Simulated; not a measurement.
Field gradients at the nuclei in H₅NF₂

The cell is a COD entry whose atoms were relaxed with PBE, the cell held.

```
H N F
1.0
     8.40800    0.00000    0.00000
     0.00000    3.67000    0.00000
     0.00000    0.00000    8.16300
H N F
20 4 8
Direct
  0.50000 0.00000 0.00000
  0.00000 0.00000 0.50000
  0.00000 0.00000 0.00000
  0.50000 0.00000 0.50000
  0.79489 0.71619 0.84309
  0.70511 0.71619 0.65691
  0.79489 0.28381 0.15691
  0.70511 0.28381 0.34309
  0.20511 0.28381 0.15691
  0.29489 0.28381 0.34309
  0.20511 0.71619 0.84309
  0.29489 0.71619 0.65691
  0.65963 0.38910 0.79697
  0.84037 0.38910 0.70303
  0.65963 0.61090 0.20303
  0.84037 0.61090 0.29697
  0.34037 0.61090 0.20303
  0.15963 0.61090 0.29697
  0.34037 0.38910 0.79697
  0.15963 0.38910 0.70303
  0.75000 0.55211 0.75000
  0.75000 0.44789 0.25000
  0.25000 0.44789 0.25000
  0.25000 0.55211 0.75000
  0.86371 0.00000 0.00000
  0.63629 0.00000 0.50000
  0.13629 0.00000 0.00000
  0.36371 0.00000 0.50000
  0.00000 0.12564 0.62890
  0.50000 0.12564 0.87110
  0.00000 0.87436 0.37110
  0.50000 0.87436 0.12890
```

Atoms are numbered from 1 in the order listed; like atoms form one site, named after its first atom.

The numbers come from a DFT calculation (PBE, plane waves and PAW, scalar-relativistic, 420 eV cutoff, Γ-centred 3×6×3 k-points, Fermi–Dirac smearing 0.02 eV).

Conventions: |V_zz| ≥ |V_yy| ≥ |V_xx|, η = (V_xx − V_yy)/V_zz, C_Q = eQV_zz/h. Directions are in the Cartesian axes of the cell vectors above, for the atom listed; none is given where the gradient is under 0.02 or η is above 0.95.

| site | first atom | first shell | V_zz (10²¹ V/m²) | η | direction of V_zz (x, y, z) |
| --- | --- | --- | --- | --- | --- |
| H1 | 1 | 2 F at 1.15 Å, angle 180° | 0.84 | 0.05 | 0.00 -0.39 0.92 |
| H3 | 3 | 2 F at 1.15 Å, angle 180° | 0.87 | 0.12 | 1.00 0.00 0.00 |
| H5 | 5 | 1 N at 1.04 Å; also 1 F at 1.75 Å | 2.62 | 0.00 | 0.37 0.58 0.73 |
| N | 21 | 4 H at 1.04 Å | 0.056 | 0.52 | -0.67 0.00 0.74 |
| F25 | 25 | 1 H at 1.15 Å; also 2 H at 1.75 Å | 9.49 | 0.53 | 1.00 0.00 0.00 |
| F29 | 29 | 1 H at 1.15 Å; also 2 H at 1.76 Å | 10.41 | 0.26 | 0.00 0.46 0.89 |

At H1 and H3 V_zz points along the line of its two bonds (within 1°) in each case. At F25 and F29 V_zz points along its bond to H (within 4°) in each case. At H5 V_zz points along its bond to N (within 1°).

The lattice is static: at room temperature ammonium may turn and average the couplings of its hydrogen. The entry's hydrogen positions were far off; the other atoms hardly move on relaxation.

Cost: the run behind this (32 atoms in its input) took 99 s on one thread of Arm Neoverse V2. The command was `dft run input.yaml --threads 1 --pin off --max-ram 2560MiB --backend cpu --events-out ev --progress --plain --runs-dir out`. The host was shared with other jobs. The program was a development build.
